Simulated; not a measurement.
**CdTe with Br replacing Te — gradients around a point defect**

Defect: Br replacing Te, cell charge +1, 54 atoms; a supercell of CdTe (zinc blende type, F-43m) built from a structure deposited in the COD, with the ions relaxed around the defect (PBE).

Space group F-43m (No. 216); a = 18.8400 Å.

| site | Wyckoff | site symmetry | x | y | z |
| --- | --- | --- | --- | --- | --- |
| Cd1 | 16e | .3m | 0.4145 | 0.0855 | 0.4145 |
| Cd3 | 24g | 2.mm | 0.7500 | 0.0830 | 0.7500 |
| Cd5 | 48h | ..m | 0.7515 | 0.9170 | 0.5830 |
| Cd14 | 4d | -43m | 0.7500 | 0.7500 | 0.7500 |
| Cd18 | 16e | .3m | 0.0838 | 0.5838 | 0.9162 |
| Br | 4a | -43m | 0.5000 | 0.0000 | 0.5000 |
| Te29 | 48h | ..m | 0.6662 | 0.9986 | 0.6662 |
| Te32 | 16e | .3m | 0.8331 | 0.8331 | 0.6669 |
| Te36 | 16e | .3m | 0.1669 | 0.6669 | 0.8331 |
| Te42 | 24f | 2.mm | 0.0000 | 0.6659 | 0.0000 |

One atom of each set is listed; the run and its k-mesh use a cell of 54 atoms with edges of 13.32, 13.32, 13.32 Å.

Computed with an electronic-structure code: DFT, PBE, plane waves and PAW (field gradients read without the response of the frozen cores, which leaves them typically 4 to 6 % off), scalar-relativistic, 420 eV cutoff, Γ-centred 2×2×2 k-points, Fermi–Dirac smearing 0.01 eV, cell charge +1.

C_Q = eQV_zz/h, which is 24.18 MHz for Q = 1 b and V_zz = 10²¹ V/m²; η = (V_xx − V_yy)/V_zz.

Moments used: Q(79Br) = 308.7 mb. A dash for C_Q marks nuclei without such a moment.

(1) What gradients do the nuclei at and around the defect feel?

Results:

(1) The run is not spin-polarised.

```csv
site,atoms alike,distance (Å),to the next image (Å),V_zz (10²¹ V/m²),η,C_Q (MHz)
Br,1,0.00,13.32,0.00,–,0
Cd1,4,2.79,11.16,13.38,0.00,–
Te29,12,4.43,8.89,5.55,0.05,–
Cd5,12,5.23,9.28,1.05,0.91,–
Te42,6,6.30,9.92,0.99,0.20,–
Cd3,6,6.84,6.84,-0.92,0.78,–
Te36,4,7.69,7.69,-1.00,0.00,–
Cd14,1,8.16,8.16,0.00,–,–
```

The nearest sites are listed, then the nearest (where missing) and the farthest of each element: 8 of 10 sites, with |V_zz| up to 0.41 on the others.

In the pure host every site is cubic and has no gradient, so all of these come from the defect and its images.

The impurity has 4 Cd at 2.79 Å.

The defect repeats with the cell of 54 atoms, so it feels its images. Cd3, Te36 and Cd14 lie about as near to a second image as to the first, so V_zz and η there (zeros too) aren't those beside a lone defect. The relaxation keeps the site symmetry -43m of the start, so the impurity can't leave its site; a start off the site could end lower. A uniform background compensates the cell's charge. Without spin–orbit coupling the gradients at and beside Te can be off by some per cent, at some sites by more. With a gap of 0.9 eV on this mesh, small gradients can still move by 0.1 × 10²¹ V/m² or more as the k-mesh gets denser. The cell keeps the host's lattice, and with the defect in it the PBE pressure is 8 GPa (in a charged cell this depends on the convention for the mean potential). Where η is near 1 the sign of V_zz means little.

Timing: the run behind this (54 atoms in its input) took 90 s (wall time) on 4 threads of AMD EPYC 9R45 (Zen 5), with a peak memory of 5.9 GiB. Launch command: `dft run input.yaml --threads 4 --pin off --max-ram 8192MiB --backend cpu --events-out ev --progress --plain --runs-dir out`. The machine was shared, so the time is rough. The program was a development build.
